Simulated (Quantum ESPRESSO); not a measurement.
Crystal: BaH2.

```
CELL_PARAMETERS angstrom
4.46203 0.00000 0.00000
-2.23101 3.86423 0.00000
0.00000 0.00000 6.05529
ATOMIC_POSITIONS crystal
Ba 0.33333 0.66667 0.25000
Ba 0.66667 0.33333 0.75000
H 0.00000 0.00000 0.00000
H 0.00000 0.00000 0.50000
H 0.66667 0.33333 0.25000
H 0.33333 0.66667 0.75000
```

The cell comes from a database or a generator and needn't be the stable form of this composition.

Base run:

```yaml
Program: Quantum ESPRESSO 7.5
Functional: WC
Potentials_or_basis: GBRV 1.5 PBE
Cutoff: 612 eV
Density_cutoff: 4898 eV
k_mesh: 6 × 6 × 4, shifted
Occupations: fermi-dirac, width 0.05 eV
Spin: no spin polarisation
```

Its results: pressure -2.2 GPa; electronic dielectric tensor (diagonal) 5.40, 5.40, 4.77.

**Question.** After a change of settings the same cell gave: pressure -1.4 GPa; electronic dielectric tensor (diagonal) 5.42, 5.42, 4.78. Which change was it?
A. functional from WC to LDA; potentials or basis from GBRV 1.5 PBE to GBRV 1.5 LDA
B. functional from WC to BLYP
C. functional from WC to AM05

**Answer.** C.

Caveats: the potentials were made for another functional, which shifts forces and pressure.

Time and hardware: 5 timed runs behind this (inputs of 6 atoms) took 4.3 to 4.7 min of wall time each (median 4.4 min), on one thread of Arm Neoverse V1. The hosts were shared with other jobs, which can slow a run.
